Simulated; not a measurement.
CaF$_{2}$ (P4/mmm), a vibration from a frozen displacement

Method: DFT PBE, scalar-relativistic, plane waves, PAW. Settings: plane waves to 420 eV, k-mesh 6×6×6 (Γ-centred), Gaussian smearing 0.05 eV. No spin polarisation. Energies are free energies at this smearing, counted from the undisturbed cell; pressure is positive in compression.

The starting cell (relaxed at this level; this form isn't the usual structure):

```
Ca F
1.0
     0.00000    0.00000    6.03921
    -3.74710   -3.74710    3.01960
     3.74710   -3.74710    3.01960
Ca F
4 8
Direct
  0.25000 0.50000 0.50000
  0.75000 0.50000 0.50000
  0.25000 0.00000 0.00000
  0.75000 0.00000 0.00000
  0.25000 0.75000 0.75000
  0.75000 0.75000 0.75000
  0.25000 0.25000 0.25000
  0.75000 0.25000 0.25000
  0.00000 0.75000 0.25000
  0.50000 0.75000 0.25000
  0.00000 0.25000 0.75000
  0.50000 0.25000 0.75000
```

Atom 5 (F) is moved by x along the Cartesian unit vector (0.000, 0.779, -0.627); the cell and all other atoms stay fixed. The cell's volume is 169.59 Å³; the moved atoms weigh 18.998 u together and the others 293.301 u.

| x (Å) | ΔE (meV/cell) | total force on the moved atoms along the move (eV/Å) | pressure (GPa) |
| --- | --- | --- | --- |
| -0.1000 | 23.15 | 0.4707 | 0.0879 |
| -0.0333 | 2.53 | 0.1522 | 0.0066 |
| 0.0000 | 0.00 | 0.0000 | -0.0035 |
| 0.0667 | 10.21 | -0.3083 | 0.0371 |

**Question.** What frequency belongs to this motion?

**Answer.** The force constant is k = −dF/dx = 4.588 eV/Å², from the parabola through x = -0.0333, 0 and 0.0667. In every cell the moved atoms swing against the rest, so the mass is μ = m₁m₂/(m₁ + m₂) = 17.843 u, and ν̃ = 521.5 cm⁻¹ × √(|k|/μ) = 264 cm⁻¹. The pattern needn't be a normal mode: ν̃² is then a weighted mean of the squared nonzero frequencies at the zone centre of this cell, taken without macroscopic field, so it lies between the lowest and the highest of them.

**Question.** How far does the harmonic law reach?

**Answer.** At x = -0.100 Å, kx²/2 = 22.94 meV against the computed 23.15 meV (+0.9 %): the well is still close to harmonic there.

Cost: 4 runs of about 6.6 core-minutes in all, on AMD EPYC 7571 (shared hosts).